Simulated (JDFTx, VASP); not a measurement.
**Mg3Sb2: equilibrium volume by level of theory**

```yaml
crystal:
  lattice:
    - [4.58200, 0.00000, 0.00000]
    - [-2.29100, 3.96813, 0.00000]
    - [0.00000, 0.00000, 7.24400]
  atoms:
    - { symbol: Sb, position: [0.66667, 0.33333, 0.76500] }
    - { symbol: Sb, position: [0.33333, 0.66667, 0.23500] }
    - { symbol: Mg, position: [0.00000, 0.00000, 0.00000] }
    - { symbol: Mg, position: [0.66667, 0.33333, 0.37000] }
    - { symbol: Mg, position: [0.33333, 0.66667, 0.63000] }
```

```csv
rung,level,program and potentials,cutoff (eV),k mesh,smearing,equilibrium volume (Å³/atom),notes
LDA,LDA,"JDFTx, PseudoDojo-SR-LDA-0.4.1-standard with smoothed tails",1143,3 × 3 × 2,fermi-dirac 0.05,25.05,coarse mesh; 12 valence electrons an atom on average
GGA,PBE,"VASP, PBE PAW files Mg, Sb, 600 eV",600,7 × 7 × 4,fermi-dirac 0.05,26.63,3.2 valence electrons an atom on average
GGA + dispersion,PBE+D3(zero damping),"VASP, PBE PAW files Mg, Sb, 600 eV",600,7 × 7 × 4,fermi-dirac 0.05,25.81,3.2 valence electrons an atom on average
GGA,PBEsol,"VASP, PBE PAW files Mg, Sb, 600 eV",600,7 × 7 × 4,fermi-dirac 0.05,25.82,potentials made for PBE; 3.2 valence electrons an atom on average
GGA + dispersion,PBEsol+D4,"VASP, PBE PAW files Mg, Sb, 600 eV",600,7 × 7 × 4,fermi-dirac 0.05,25.26,potentials made for PBE; 3.2 valence electrons an atom on average
GGA,PW91,"VASP, PBE PAW files Mg, Sb, 600 eV",600,7 × 7 × 4,fermi-dirac 0.05,26.62,potentials made for PBE; 3.2 valence electrons an atom on average
GGA + dispersion,revPBE+D3(BJ),"VASP, PBE PAW files Mg, Sb, 600 eV",600,7 × 7 × 4,fermi-dirac 0.05,24.68,potentials made for PBE; 3.2 valence electrons an atom on average
non-local van der Waals functional,PBEsol+rVV10,"VASP, PBE PAW files Mg, Sb, 600 eV",600,7 × 7 × 4,fermi-dirac 0.05,25.71,potentials made for PBE; 3.2 valence electrons an atom on average
non-local van der Waals functional,vdW-DF-cx,"VASP, PBE PAW files Mg, Sb, 600 eV",600,7 × 7 × 4,fermi-dirac 0.05,26.11,potentials made for PBE; 3.2 valence electrons an atom on average
```

Task: relaxation of cell and atoms. All rows: no spin polarisation. Smearing widths are in eV. Meshes differ between rows, which moves values too. Meshes are those of the run's cell of 5 atoms unless a note names another. Relaxations start from the cell shown or near it and stop with a little pressure left. Runs on faulty files, with rough fits or with known faults for this quantity aren't shown. No row holds spin-orbit coupling.

By rung: GGA 25.82 to 26.63; GGA + dispersion 24.68 to 25.81; non-local van der Waals functional 25.71 to 26.11; LDA on coarse meshes 25.05 (Å³/atom).

Cost (inputs of 5 atoms, wall time): LDA cell relaxation in JDFTx, 14 min on 2 threads. Time covers all that its run computed. The hosts were shared with other jobs, which can slow a run.
